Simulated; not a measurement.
# Co: what SCF settings change

Wanted: the cost and the effect of other mixers, smearings and limits on one cell of Co. We look at Co: its deposited structure (space group P6_3/mmc), with 2 atoms per cell. Source: COD entry 9010967; the sample's temperature and pressure aren't taken into account.

Method: DFT r2SCAN+U, PAW, plane waves, scalar-relativistic; U − J = 1.3 eV on Co d.

### Step 1. The structure to begin with

It takes space group P6_3/mmc (No. 194, hexagonal). The conventional cell has a = 2.507 Å, b = 2.507 Å, c = 4.070 Å, α = 90.00°, β = 90.00°, γ = 120.00°. Co (site symmetry -6m2) has 12 Co at 2.50 to 2.51 Å as nearest neighbours.

As a file:

```cif
data_structure
_symmetry_space_group_name_H-M 'P6_3/mmc'
_symmetry_Int_Tables_number 194
_cell_length_a 2.5074
_cell_length_b 2.5074
_cell_length_c 4.0699
_cell_angle_alpha 90.000
_cell_angle_beta 90.000
_cell_angle_gamma 120.000
_cell_volume 22.16
loop_
_atom_site_label
_atom_site_type_symbol
_atom_site_symmetry_multiplicity
_atom_site_Wyckoff_symbol
_atom_site_fract_x
_atom_site_fract_y
_atom_site_fract_z
_atom_site_occupancy
Co1 Co 2 c 0.33333 0.66667 0.25000 1
```

In tables a label like Co2 counts atoms in the order of input.yaml; a structure file may count by element.

After the default run come: k-point mesh 7x7x4; MSR1 mixing, preconditioner none; MSR1 mixing, preconditioner Kerker; MSR1 mixing, preconditioner Resta; Fermi–Dirac width 0.001 eV, no switch to direct minimisation; Broyden, β 0.1, history 4, no preconditioner; Anderson, β 0.5, backtracking line search; Methfessel–Paxton smearing, width 0.15 eV.

The search for lower states is off throughout, and inputs that name a mixer don't switch to direct minimisation unless they say so. Spin is collinear, with starting moments Co1 3.00, Co2 3.00 μB. β is the mixing step of the charge; the magnetisation has a step of its own, which the program sets unless it is named.

### Step 2. Default SCF settings

Input file input.yaml:

```yaml
crystal:
  lattice:
    - [2.50739909, 0.0, 0.0]
    - [-1.25369955, 2.17147131, 0.0]
    - [0.0, 0.0, 4.0699]
  atoms:
    - { symbol: Co, position: [0.33333333, 0.66666667, 0.25], spin: 3.0 }
    - { symbol: Co, position: [0.66666667, 0.33333333, 0.75], spin: 3.0 }
magnetization:
  spin_polarized: true
hamiltonian:
  xc: r2scan
  pseudopotentials: { kind: paw }
  hubbard: { sites: [{ species: Co, l: d, u_eff: 1.3 }] }
basis:
  ecutwfc: 500
kpoints:
  mp_grid: { grid: [14, 14, 8] }
scf:
  occupations: { method: fermi_dirac, width: 0.1 }
  lower_state_search: "off"
output:
  forces: true
  stress: true
  write_density: true
  write_potential: true
  elf: true
  volumetric_format: npy
```

Launch:

```bash
dft run input.yaml --threads 2 --pin off --max-ram 5120MiB --backend cpu --events-out ev --progress --plain --runs-dir out
```

What it wrote:

```text
Co: projections on atomic orbitals take those of the free atom [Ne] 3s2 3p6 3d7 4s2, of charge +0.00 (hamiltonian.pseudopotentials.projection_atoms); the dataset's partial waves leave at most 1.4e-6 of an orbital's norm unspanned inside its sphere
Engine: dft, x86_64-unknown-linux-gnu
Pseudopotentials: kind: paw
Pseudopotential: Co, paw, valence charge 17, recommended cutoff 500 eV (meta_gga), Co.paw
Functional definition: r2SCAN
  parameter k0 = 0.174
  parameter k1 = 0.065
  parameter a1 = 4.9479
  exchange = r2scan_x(k0 = k0, k1 = k1, a1 = a1)
  correlation = r2scan_c
Crystal: 2 atoms, lattice volume = 22.160 Å³
Basis set: ecut = 500 eV, 573 PW (Γ), exchange–correlation on 80×80×120 points (64 copies of the dense FFT grid, shifted against one another)
Bands: 24, of which v1, the nominal top of the filled ones, is band 17 counted from 1 (16 counted from 0)
Symmetry: 24 space group operations
Space group: P63/mmc (ITA 194), of the structure as read, at distance tolerance 2.8e-5 Å
Magnetic group: BNS 194.263 (UNI 1493), of the structure as read, at distance tolerance 2.8e-5 Å
k-points: 120 of 1568
Non-local potential: Co, projectors of the file, l = 0: 3, l = 1: 2, l = 2: 3, l = 3: 1
PAW form: soft (Blöchl's): semilocal exchange-correlation on the pseudo side does not see the compensation charge
PAW frozen core: Co, regenerated for the run's functional (the file was generated under x = pbe(κ = 0.804, μ = 0.2195149727645171), c = pbe(β = 0.06672455060314922))
PAW one-centre angular grid: Co, 590 points (default); XC on 160 Gauss nodes
Initial density: superposition of atomic densities (chi_scale 0.1, normalization cell)
Starting moments: Σ|m| = 6 μB on 2 of 2 sites
Initial wavefunctions: pseudopotential atomic-orbital guess
Functional: x = r2scan, c = r2scan; τ floored in thin density (d = 2e-4 eV/Å³)
iter 1 solved again at ethr=9.46e-4 eV; its pass at ethr=3.10e-3 eV (dr2=3.22e-1 eV) is discarded
SCF iter   1: F=-10260.962637 eV  HF=-10260.484645 eV  |F-HF|=4.78e-1  |Δ(HF+E_count)|=         —  Δρ=8.21e-2 (↑8.21e-2 ↓4.72e-2)  dr2=3.21e-1  dr2_τ=3.35e-2  dr2_m=7.88e-1  M=4.231 μB ∫|m|=4.555 μB  β_m=1.02  ethr=9.46e-4  ⟨swp⟩=1.0  Hψ=31159  notcnv=0
Mixer restart at iter 1: flushing history
preconditioner: auto → none  [metal: Δε(μ)=0.008 eV  Ē_g=11.986 eV  σ=0.100 eV  W_gap=0.02  n_scr=8 (ndim 8)  ℏωp=33.5 eV  f_vac=0.000  D(μ)=1.82/eV (n_scr^D=22)  sad-step TF]
spin-set hold released at iteration 1 (the charge has settled, or the pull on large starting moments outlasts its swing): the magnetisation degrees of freedom join the quasi-Newton model from the next iteration; the mixer history was flushed
SCF iter   2: F=-10261.244913 eV  HF=-10261.020086 eV  |F-HF|=2.25e-1  |Δ(HF+E_count)|=   5.35e-1  Δρ=9.19e-3 (↑9.16e-3 ↓9.19e-3)  dr2=2.53e-2  dr2_τ=3.17e-3  dr2_m=8.58e-3  M=3.925 μB ∫|m|=4.571 μB  β_m=1.20  ethr=9.43e-4  ⟨swp⟩=2.1  Hψ=10614  notcnv=0  κ⁻¹=1.0e0(r=1)
SCF iter   3: F=-10261.285315 eV  HF=-10261.167622 eV  |F-HF|=1.18e-1  |Δ(HF+E_count)|=   1.48e-1  Δρ=8.86e-3 (↑6.58e-3 ↓8.86e-3)  dr2=4.52e-3  dr2_τ=3.79e-4  dr2_m=9.77e-3  M=3.755 μB ∫|m|=4.539 μB  β_m=1.20  ethr=7.44e-5  ⟨swp⟩=2.2  Hψ=11407  notcnv=0  defer=45  κ⁻¹=3.9e-2(r=2)
SCF iter   4: F=-10261.302127 eV  HF=-10261.244177 eV  |F-HF|=5.79e-2  |Δ(HF+E_count)|=   7.66e-2  Δρ=3.62e-3 (↑3.10e-3 ↓3.62e-3)  dr2=1.29e-3  dr2_τ=1.61e-4  dr2_m=1.61e-3  M=3.681 μB ∫|m|=4.480 μB  β_m=1.20  ethr=1.33e-5  ⟨swp⟩=2.1  Hψ=11353  notcnv=0  defer=45  κ⁻¹=9.6e-3(r=3)
SCF iter   5: F=-10261.314590 eV  HF=-10261.308258 eV  |F-HF|=6.33e-3  |Δ(HF+E_count)|=   6.41e-2  Δρ=2.53e-3 (↑1.37e-3 ↓2.53e-3)  dr2=2.10e-3  dr2_τ=1.82e-5  dr2_m=1.11e-4  M=3.614 μB ∫|m|=4.373 μB  β_m=1.20  ethr=3.80e-6  ⟨swp⟩=2.5  Hψ=12754  notcnv=0  defer=45  κ⁻¹=1.5e-3(r=4)
SCF iter   6: F=-10261.315502 eV  HF=-10261.312288 eV  |F-HF|=3.21e-3  |Δ(HF+E_count)|=   4.03e-3  Δρ=2.27e-3 (↑8.16e-4 ↓2.27e-3)  dr2=1.34e-3  dr2_τ=3.45e-6  dr2_m=1.32e-4  M=3.612 μB ∫|m|=4.352 μB  β_m=1.20  ethr=3.80e-6  ⟨swp⟩=2.2  Hψ=10242  notcnv=0  defer=45  κ⁻¹=4.6e-5(r=5)
SCF iter   7: F=-10261.316140 eV  HF=-10261.314817 eV  |F-HF|=1.32e-3  |Δ(HF+E_count)|=   2.53e-3  Δρ=8.84e-4 (↑6.51e-4 ↓8.84e-4)  dr2=3.09e-4  dr2_τ=1.40e-6  dr2_m=3.67e-6  M=3.608 μB ∫|m|=4.338 μB  β_m=1.20  ethr=3.80e-6  ⟨swp⟩=2.2  Hψ=9570  notcnv=0  defer=45  κ⁻¹=2.0e-5(r=6)
SCF iter   8: F=-10261.316648 eV  HF=-10261.316498 eV  |F-HF|=1.51e-4  |Δ(HF+E_count)|=   1.68e-3  Δρ=4.20e-4 (↑3.45e-4 ↓4.20e-4)  dr2=2.91e-5  dr2_τ=4.75e-7  dr2_m=1.52e-6  M=3.604 μB ∫|m|=4.320 μB  β_m=1.20  ethr=9.08e-7  ⟨swp⟩=2.0  Hψ=10592  notcnv=0  defer=45  κ⁻¹=2.7e-6(r=7)
SCF iter   9: F=-10261.316753 eV  HF=-10261.316642 eV  |F-HF|=1.10e-4  |Δ(HF+E_count)|=   1.44e-4  Δρ=3.77e-4 (↑2.78e-4 ↓3.77e-4)  dr2=2.32e-5  dr2_τ=3.01e-7  dr2_m=9.09e-7  M=3.604 μB ∫|m|=4.318 μB  β_m=1.20  ethr=8.56e-8  ⟨swp⟩=2.6  Hψ=9551  notcnv=0  defer=45  κ⁻¹=1.3e-6(r=8)
SCF iter  10: F=-10261.317085 eV  HF=-10261.317017 eV  |F-HF|=6.78e-5  |Δ(HF+E_count)|=   3.75e-4  Δρ=3.91e-4 (↑3.91e-4 ↓1.72e-4)  dr2=2.23e-5  dr2_τ=2.91e-7  dr2_m=4.37e-6  M=3.605 μB ∫|m|=4.314 μB  β_m=1.20  ethr=6.83e-8  ⟨swp⟩=2.1  Hψ=10043  notcnv=0  defer=45  κ⁻¹=5.8e-6(r=8)
SCF iter  11: F=-10261.317101 eV  HF=-10261.317037 eV  |F-HF|=6.46e-5  |Δ(HF+E_count)|=   1.93e-5  Δρ=3.15e-4 (↑3.15e-4 ↓1.41e-4)  dr2=1.49e-5  dr2_τ=2.17e-7  dr2_m=2.36e-6  M=3.606 μB ∫|m|=4.314 μB  β_m=1.20  ethr=6.55e-8  ⟨swp⟩=1.7  Hψ=7085  notcnv=0  defer=45  κ⁻¹=7.5e-6(r=8)
SCF iter  12: F=-10261.317123 eV  HF=-10261.317112 eV  |F-HF|=1.04e-5  |Δ(HF+E_count)|=   7.55e-5  Δρ=6.17e-5 (↑3.65e-5 ↓6.17e-5)  dr2=3.18e-7  dr2_τ=1.53e-8  dr2_m=3.56e-7  M=3.607 μB ∫|m|=4.316 μB  β_m=1.20  ethr=4.39e-8  ⟨swp⟩=2.0  Hψ=9779  notcnv=0  defer=45  κ⁻¹=1.1e-6(r=8)
SCF iter  13: F=-10261.317124 eV  HF=-10261.317121 eV  |F-HF|=2.60e-6  |Δ(HF+E_count)|=   9.22e-6  Δρ=2.38e-5 (↑2.38e-5 ↓2.18e-5)  dr2=3.95e-8  dr2_τ=5.40e-9  dr2_m=6.61e-8  M=3.607 μB ∫|m|=4.317 μB  β_m=1.20  ethr=2.94e-10  ⟨swp⟩=10.5  Hψ=40929  notcnv=0  κ⁻¹=1.7e-5(r=8)
SCF iter  14: F=-10261.317125 eV  HF=-10261.317124 eV  |F-HF|=2.21e-7  |Δ(HF+E_count)|=   2.85e-6  Δρ=1.12e-5 (↑7.40e-6 ↓1.12e-5)  dr2=6.27e-9  dr2_τ=9.81e-10  dr2_m=1.08e-8  M=3.607 μB ∫|m|=4.318 μB  β_m=1.20  ethr=1.16e-10  ⟨swp⟩=9.0  Hψ=39954  notcnv=0  κ⁻¹=9.5e-6(r=8)
SCF iter  15: F=-10261.317125 eV  HF=-10261.317125 eV  |F-HF|=7.63e-9  |Δ(HF+E_count)|=   2.59e-7  Δρ=2.77e-6 (↑2.44e-6 ↓2.77e-6)  dr2=8.07e-10  dr2_τ=1.41e-10  dr2_m=3.18e-10  M=3.608 μB ∫|m|=4.318 μB  ethr=1.84e-11  ⟨swp⟩=8.0  Hψ=33871  notcnv=0
the last iteration of the SCF fills more bands at one k-point than at another: 18 at σ=↑ k=34 and 20 at σ=↑ k=0; 14 at σ=↓ k=29 and 18 at σ=↓ k=10 (a band counts as filled where it holds over half of its capacity, the bands of one level by their mean; [...]
SCF 1 converged in 15 iterations: F = -10261.317125 eV  dr2 = 8.07e-10
this state was not tested for a lower state beside it, because the mixer in use, unlike msr1, does not test its closes by its own steps (another_mixer; see scf.mixing.algorithm and scf.lower_state_search)
SCF converged after 15 iterations
Magnetization: 3.6075 μB (18.8038 up, 15.1962 down)
Absolute magnetization: 4.3220 μB (∫|ρ↑−ρ↓|, with the PAW one-centre terms)
Spin contamination: 0.1705 ħ² per cell (⟨S²⟩ above its minimum at these occupations)
Per-site moments (μB) at R_I (Å): [(1.9577433930626484, 1.030152570483362), (1.9577433930626478, 1.030152570483362)]
Free energy (F): -10261.317125 eV
Harris-Foulkes:  -10261.317125 eV  (|F-HF|=7.63e-9)
Internal energy: -10261.264303 eV  (E = F + TS)
E sigma→0 (E₀):  -10261.290714 eV
Entropy (-TS):   -0.052822 eV (-26.411 meV/atom)
Fermi energy:    18.315537 eV
--- Per-component energies (eV) ---
  E_band       = -557.715863
  E_kinetic    = 906.700988
  E_local      = -5731.256044  (includes V_loc(G=0)·N_el)
  E_nonlocal   = 913.879348
  E_hartree    = 2402.515071
  E_xc         = -314.587285
  E_vxc        = -458.899276  (∫ρ·V_xc dr)
  E_hubbard    = 1.727667  (on-site DFT+U / exact-exchange correction)
  E_vhub       = -6.652302  (the Hubbard potential's part of the band-sum identity)
  E_paw        = -3048.377998  (= ΣΔE_a)
  E_vpaw       = -1015.910860  (= ΣTr[D̂ρ^β])
  E_aug_tail   = 0.000075  (compensation charges beyond the density's cutoff)
  E_vtau       = 29.392001  (kinetic-family band-sum trace: ∫τ·v_τ [+ j·A + Jᵃ·Aᵃ] dr)
  E_ewald      = -5391.275713
  E_core_change = -0.590412  (= ΣΔE_core)
  E_smearing   = -0.052822  (= −TS)
  E_closure    = 0.000000  (closes the sum)
  Σ components = -10261.317125   (vs F -10261.317125, Δ=0.00e0)
--- Forces (eV/Å), atoms counted from 1 ---
  atom   1  Co     0.00000000     0.00000000     0.00000000
  atom   2  Co    -0.00000000    -0.00000000    -0.00000000
  max |Σ_I F_I| component: 4.63e-18 eV/Å
--- Stress (GPa, compression-positive) ---
       -9.306878       0.000000       0.000000
        0.000000      -9.306878      -0.000000
        0.000000      -0.000000      -4.421513
  P = ⅓ Tr σ = -7.6784 GPa (-76.784 kbar)
--- Band table (eV; the first three rows and the last of 240) ---
  k-point 0 ↑: bands = ["-82.0326", "-81.9866", "-43.9801", "-43.7009", "-43.7009", "-43.6815", "-43.6576", "-43.6576", "8.9807", "12.1045", "14.3724", "14.3724", "14.3767", "14.6650", "14.6650", "14.9231", "14.9231", "15.9756", "15.9756", "17.9639", "24.1315", "40.6014", "42.8569", "42.8569"]
  k-point 1 ↑: bands = ["-82.0307", "-81.9881", "-43.9690", "-43.6993", "-43.6993", "-43.6930", "-43.6592", "-43.6592", "9.1404", "12.1087", "14.3263", "14.3263", "14.3397", "14.6230", "14.6230", "15.0220", "15.0220", "15.9687", "15.9687", "17.2299", "25.1439", "40.5506", "42.5055", "43.0026"]
  k-point 2 ↑: bands = ["-82.0255", "-81.9928", "-43.9370", "-43.7258", "-43.6946", "-43.6946", "-43.6639", "-43.6639", "9.6063", "12.0718", "14.2458", "14.2616", "14.2616", "14.5178", "14.5178", "15.2368", "15.2368", "15.8628", "15.9333", "15.9333", "27.3863", "39.3343", "40.8891", "42.6732"]
  k-point 119 ↓: bands = ["-78.8238", "-78.8238", "-40.8161", "-40.8161", "-40.7323", "-40.7323", "-40.5948", "-40.5948", "15.2976", "15.2976", "15.9194", "15.9194", "16.2803", "16.2803", "18.3219", "18.3219", "19.5011", "19.5011", "24.0507", "24.0507", "26.5239", "26.5239", "28.9727", "28.9727"]
Occupation matrices written to <dir>
```

It took 8.2 s on 2 threads of Intel Xeon 6975P-C (Granite Rapids), shared host; peak memory 0.54 GiB.

The reference: 15 iterations with the default settings (Broyden mixing, preconditioner none); ferromagnetic, site moments Co1 1.96, Co2 1.96 μB, total 3.61 μB per cell, no gap on the k-mesh.

Density in a lattice plane of the grid's cell (edges 2.51 and 4.07 Å, at 0.333 of the third edge), which holds Co. It is the smooth density of the valence electrons, not physical close to the nuclei.

Values in e/Å³, 12 rows by 8 columns:
```
 0.35  0.27  0.28  0.44  1.18  2.25  1.92  0.84
 0.62  0.32  0.36  1.08  6.28 17.94 13.72  3.56
 0.88  0.36  0.42  1.66 13.20 43.23 31.93  6.80
 0.62  0.32  0.37  1.07  5.94 16.39 12.65  3.43
 0.35  0.27  0.29  0.45  1.21  2.37  2.00  0.86
 0.29  0.27  0.28  0.30  0.37  0.45  0.43  0.34
 0.35  0.43  0.42  0.34  0.30  0.30  0.30  0.31
 0.62  1.04  1.00  0.56  0.35  0.30  0.30  0.37
 0.86  1.64  1.57  0.76  0.38  0.30  0.31  0.42
 0.62  1.05  1.01  0.57  0.34  0.29  0.29  0.37
 0.35  0.42  0.42  0.34  0.30  0.28  0.29  0.30
 0.28  0.27  0.27  0.30  0.35  0.40  0.39  0.33
```
Columns run along the first of these edges and rows up along the second, over one cell in 8 and 12 even steps from the bottom left corner. Atoms in the plane (fractional): Co at (0.67, 0.75).

Spin density (up less down) in a lattice plane of the grid's cell (edges 2.51 and 4.07 Å, at 0.333 of the third edge), which holds Co.

Ten even steps from ' ' (-0.05 e/Å³) to '@' (6.83 e/Å³):
```
                            
                            
                ..::::..    
              ..==****--..  
              ::**@@@@==..  
              ::==****--..  
                ..::::..    
                            
                            
                            
                            
                            
                            
                            
                            
                            
                            
                            
                            
                            
```
Columns run along the first of these edges and rows up along the second, over one cell in 14 and 20 even steps from the bottom left corner. Atoms in the plane (fractional): Co at (0.67, 0.75).

### Step 3. K-point mesh 7x7x4

Edit input.yaml of step 2 so:

```diff
@@ -17,3 +17,3 @@
 kpoints:
-  mp_grid: { grid: [14, 14, 8] }
+  mp_grid: { grid: [7, 7, 4] }
 scf:
@@ -21,2 +21,3 @@
   lower_state_search: "off"
+  max_iter: 100
 output:
@@ -24,5 +25 @@
   stress: true
-  write_density: true
-  write_potential: true
-  elf: true
-  volumetric_format: npy
```

Launch:

```bash
dft run input.yaml --threads 2 --pin off --max-ram 5120MiB --backend cpu --events-out ev --progress --plain --runs-dir out
```

What it wrote, cut to the lines that bear on the results:

```text
[... 16 lines as in an earlier run ...]
k-points: 24 of 196
[... 5 lines as in an earlier run ...]
Starting moments: Σ|m| = 6 μB on 2 of 2 sites
[... 2 lines as in an earlier run ...]
[...]
SCF iter   1: F=-10261.012677 eV  HF=-10260.490285 eV  |F-HF|=5.22e-1  |Δ(HF+E_count)|=         —  Δρ=8.53e-2 (↑8.53e-2 ↓5.04e-2)  dr2=3.10e-1  dr2_τ=3.51e-2  dr2_m=8.80e-1  M=4.158 μB ∫|m|=4.520 μB  β_m=0.98  ethr=9.16e-4  ⟨swp⟩=1.0  Hψ=6251  notcnv=0
[...]
[... 1 line as in an earlier run ...]
[...]
SCF iter  15: F=-10261.329154 eV  HF=-10261.329154 eV  |F-HF|=1.12e-8  |Δ(HF+E_count)|=   1.55e-7  Δρ=2.44e-6 (↑1.64e-6 ↓2.44e-6)  dr2=5.91e-10  dr2_τ=9.60e-11  dr2_m=2.16e-10  M=3.688 μB ∫|m|=4.384 μB  ethr=1.03e-11  ⟨swp⟩=4.0  Hψ=3350  notcnv=0
the last iteration of the SCF fills more bands at one k-point than at another: 18 at σ=↑ k=11 and 20 at σ=↑ k=0; 14 at σ=↓ k=8 and 18 at σ=↓ k=3 (a band counts as filled where it holds over half of its capacity, the bands of one level by their mean; [...]
[... 1 line as in an earlier run ...]
SCF converged after 15 iterations
Magnetization: 3.6882 μB (18.8441 up, 15.1559 down)
Absolute magnetization: 4.3876 μB (∫|ρ↑−ρ↓|, with the PAW one-centre terms)
Spin contamination: 0.1685 ħ² per cell (⟨S²⟩ above its minimum at these occupations)
Per-site moments (μB) at R_I (Å): [(1.9953692822448614, 1.030152570483362), (1.9953692822448608, 1.030152570483362)]
Free energy (F): -10261.329154 eV
[...]
E sigma→0 (E₀):  -10261.303762 eV
Entropy (-TS):   -0.050785 eV (-25.393 meV/atom)
Fermi energy:    18.307916 eV
[...]
--- Forces (eV/Å), atoms counted from 1 ---
  atom   1  Co     0.00000000    -0.00000000    -0.00000000
  atom   2  Co    -0.00000000     0.00000000     0.00000000
[...]
--- Stress (GPa, compression-positive) ---
       -8.074670       0.000000       0.000000
        0.000000      -8.074670      -0.000000
        0.000000      -0.000000      -4.222680
  P = ⅓ Tr σ = -6.7907 GPa (-67.907 kbar)
Occupation matrices written to <dir>
```

It took 2.3 s on 2 threads of Intel Xeon 6975P-C (Granite Rapids), shared host; peak memory 0.4 GiB.

15 iterations, as in the default run; free energy shifted by -6.0 meV/atom, pressure -6.8 GPa against -7.7.

The setting is a deliberately weak one: read the shift, not the values.

### Step 4. MSR1 mixing, preconditioner none

Edit input.yaml of step 3 so:

```diff
@@ -17,3 +17,3 @@
 kpoints:
-  mp_grid: { grid: [7, 7, 4] }
+  mp_grid: { grid: [14, 14, 8] }
 scf:
@@ -21,3 +21,5 @@
   lower_state_search: "off"
+  algorithm: density_mixing
   max_iter: 100
+  mixing: { algorithm: msr1, preconditioner: none }
 output:
```

Launch:

```bash
dft run input.yaml --threads 2 --pin off --max-ram 5120MiB --backend cpu --events-out ev --progress --plain --runs-dir out
```

What it wrote, cut to the lines that bear on the results:

```text
[... 22 lines as in an earlier run ...]
Starting moments: Σ|m| = 6 μB on 2 of 2 sites
[... 3 lines as in an earlier run ...]
SCF iter   1: F=-10260.962637 eV  HF=-10260.484645 eV  |F-HF|=4.78e-1  |Δ(HF+E_count)|=         —  Δρ=8.21e-2 (↑8.21e-2 ↓4.72e-2)  dr2=3.21e-1  dr2_τ=3.35e-2  dr2_m=7.88e-1  M=4.231 μB ∫|m|=4.555 μB  β_m=0.30  ethr=9.46e-4  ⟨swp⟩=1.0  Hψ=31159  notcnv=0
[...]
[... 1 line as in an earlier run ...]
[...]
SCF iter  11: F=-10261.317125 eV  HF=-10261.317125 eV  |F-HF|=3.72e-9  |Δ(HF+E_count)|=   1.54e-7  Δρ=1.32e-5 (↑7.06e-6 ↓1.32e-5)  dr2=1.20e-8  dr2_τ=9.52e-10  dr2_m=1.93e-8  M=3.608 μB ∫|m|=4.318 μB  ethr=2.94e-10  ⟨swp⟩=4.1  Hψ=17505  notcnv=0
[... 1 line as in an earlier run ...]
[...]
SCF converged after 11 iterations
Magnetization: 3.6076 μB (18.8038 up, 15.1962 down)
Absolute magnetization: 4.3221 μB (∫|ρ↑−ρ↓|, with the PAW one-centre terms)
Spin contamination: 0.1705 ħ² per cell (⟨S²⟩ above its minimum at these occupations)
Per-site moments (μB) at R_I (Å): [(1.957763952047244, 1.030152570483362), (1.9577639520472436, 1.030152570483362)]
Free energy (F): -10261.317125 eV
[...]
E sigma→0 (E₀):  -10261.290713 eV
Entropy (-TS):   -0.052824 eV (-26.412 meV/atom)
Fermi energy:    18.315540 eV
[... 28 lines left out: energy terms, forces, stress ...]
Occupation matrices written to <dir>
```

Run time: 5.3 s. Hardware: 2 threads of Intel Xeon 6975P-C (Granite Rapids), shared host; peak memory 0.54 GiB.

It takes 11 iterations (default 15). Against the default run: the same free energy.

### Step 5. MSR1 mixing, preconditioner Kerker

Edit input.yaml of step 4 so:

```diff
@@ -23,3 +23,3 @@
   max_iter: 100
-  mixing: { algorithm: msr1, preconditioner: none }
+  mixing: { algorithm: msr1, preconditioner: kerker }
 output:
```

Launch:

```bash
dft run input.yaml --threads 2 --pin off --max-ram 5120MiB --backend cpu --events-out ev --progress --plain --runs-dir out
```

What it wrote, cut to the lines that bear on the results:

```text
[... 22 lines as in an earlier run ...]
Starting moments: Σ|m| = 6 μB on 2 of 2 sites
[... 2 lines as in an earlier run ...]
spin=Collinear: Kerker preconditioning applied to the charge; magnetization (m = ρ↑ − ρ↓) channel mixes plain (no charge-response kernel on spin).
[... 1 line as in an earlier run ...]
SCF iter   1: F=-10260.962637 eV  HF=-10260.484645 eV  |F-HF|=4.78e-1  |Δ(HF+E_count)|=         —  Δρ=8.21e-2 (↑8.21e-2 ↓4.72e-2)  dr2=3.21e-1  dr2_τ=3.35e-2  dr2_m=7.88e-1  M=4.231 μB ∫|m|=4.555 μB  β_m=0.30  ethr=9.46e-4  ⟨swp⟩=1.0  Hψ=31159  notcnv=0
[...]
[... 1 line as in an earlier run ...]
[...]
SCF iter  11: F=-10261.317125 eV  HF=-10261.317125 eV  |F-HF|=8.75e-10  |Δ(HF+E_count)|=   5.61e-7  Δρ=5.10e-6 (↑3.29e-6 ↓5.10e-6)  dr2=7.27e-9  dr2_τ=1.37e-10  dr2_m=7.16e-10  M=3.608 μB ∫|m|=4.318 μB  ethr=2.74e-10  ⟨swp⟩=4.2  Hψ=19250  notcnv=0
[... 1 line as in an earlier run ...]
[...]
SCF converged after 11 iterations
Magnetization: 3.6075 μB (18.8038 up, 15.1962 down)
Absolute magnetization: 4.3221 μB (∫|ρ↑−ρ↓|, with the PAW one-centre terms)
Spin contamination: 0.1705 ħ² per cell (⟨S²⟩ above its minimum at these occupations)
Per-site moments (μB) at R_I (Å): [(1.9577533007596144, 1.030152570483362), (1.9577533007596144, 1.030152570483362)]
Free energy (F): -10261.317125 eV
[...]
E sigma→0 (E₀):  -10261.290715 eV
Entropy (-TS):   -0.052819 eV (-26.410 meV/atom)
Fermi energy:    18.315545 eV
[... 28 lines left out: energy terms, forces, stress ...]
Occupation matrices written to <dir>
```

It took 5.9 s on 2 threads of Intel Xeon 6975P-C (Granite Rapids), shared host; peak memory 0.54 GiB.

Compared with step 2: the same free energy; 11 iterations in place of 15.

(Part 1 of 2 ends here.)
